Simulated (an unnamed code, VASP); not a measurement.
Given: the input of a run of VASP 6.6.1 on ZrH.

INCAR

```
PREC     = Accurate       # precision mode
ENCUT    = 520            # plane-wave cutoff, eV
EDIFF    = 1E-7           # SCF threshold, eV
ISMEAR   = -1             # smearing method
SIGMA    = 0.05           # smearing width, eV
LREAL    = F              # projectors in reciprocal space
LASPH    = T              # aspherical terms in the spheres
NELM     = 80             # most SCF steps
ALGO     = Normal         # electronic algorithm
ISIF     = 2              # what is computed and relaxed
LWAVE    = F              # write WAVECAR
LCHARG   = F              # write CHGCAR
GGA      = PE             # functional
NBANDS   = 21             # bands
```

The input KPOINTS:

```
regular mesh
0
Gamma
  8 8 6
```

The input POSCAR:

```
ZrH
1.0
    3.3063919962      0.0000000000      0.0000000000
    0.0000000000      3.3063919962      0.0000000000
    0.0000000000      0.0000000000      5.0450442453
Zr H
2 2
Direct
    0.5000000000      0.0000000000      0.5000000000
    0.0000000000      0.5000000000      0.0000000000
    0.0000000000      0.0000000000      0.2500000000
    0.0000000000      0.0000000000      0.7500000000
```

Potentials or basis: VASP PAW PBE potentials, release 64 (Zr_sv, H).

The run is started by

```bash
$ cat potpaw_PBE.64/Zr_sv/POTCAR potpaw_PBE.64/H/POTCAR > POTCAR
$ mpirun -np 1 vasp_std > vasp.out
```

Set up the same calculation for the unnamed code. Potentials there: unnamed-code PAW.

As run (the cutoff follows the program's own potentials):

The input input.yaml:

```yaml
crystal:
  lattice:
    - [3.3063919962, 0.0, 0.0]
    - [0.0, 3.3063919962, 0.0]
    - [0.0, 0.0, 5.0450442453]
  atoms:
    - { symbol: Zr, position: [0.5, 0.0, 0.5] }
    - { symbol: Zr, position: [0.0, 0.5, 0.0] }
    - { symbol: H, position: [0.0, 0.0, 0.25] }
    - { symbol: H, position: [0.0, 0.0, 0.75] }
hamiltonian:
  xc: pbe
  pseudopotentials: { kind: paw }
kpoints:
  mp_grid: { grid: [8, 8, 6] }
scf:
  occupations: { method: fermi_dirac, width: 0.05 }
output:
  forces: true
  stress: true
  eigenvalues: true
```

Potentials or basis: unnamed-code PAW.

Launch:

```console
$ dft run input.yaml --threads 2 --pin off --max-ram 5120MiB --backend cpu --events-out ev --progress --plain --runs-dir out
```

Both were run:

|  | VASP | unnamed code | unnamed code less VASP |
| --- | --- | --- | --- |
| gap on the k mesh at the Fermi level (eV) | none | none | - |
| pressure (GPa) | -5.2 | -5.2 | +0.01 |
| largest component of the traceless stress (GPa) | 0.55 | 0.55 | +0.003 |

A gap of «none» marks a metal or a gap that the smearing closes.

How long it took:

|  | VASP | unnamed code |
| --- | --- | --- |
| wall time | not given | 1.1 s |
| run on | 1 core | 2 threads |
| processor | Intel Xeon Platinum 8488C (Sapphire Rapids) | Intel Xeon Platinum 8375C (Ice Lake) |
| launch command | `mpirun -np 1 vasp_std > vasp.out` | `dft run input.yaml --threads 2 --pin off --max-ram 5120MiB --backend cpu --events-out ev --progress --plain --runs-dir out` |

Each run was timed once on a host shared with other jobs, which can slow it. A time includes anything else that the run computed. The unnamed code was a development build. These times show the scale of the cost.
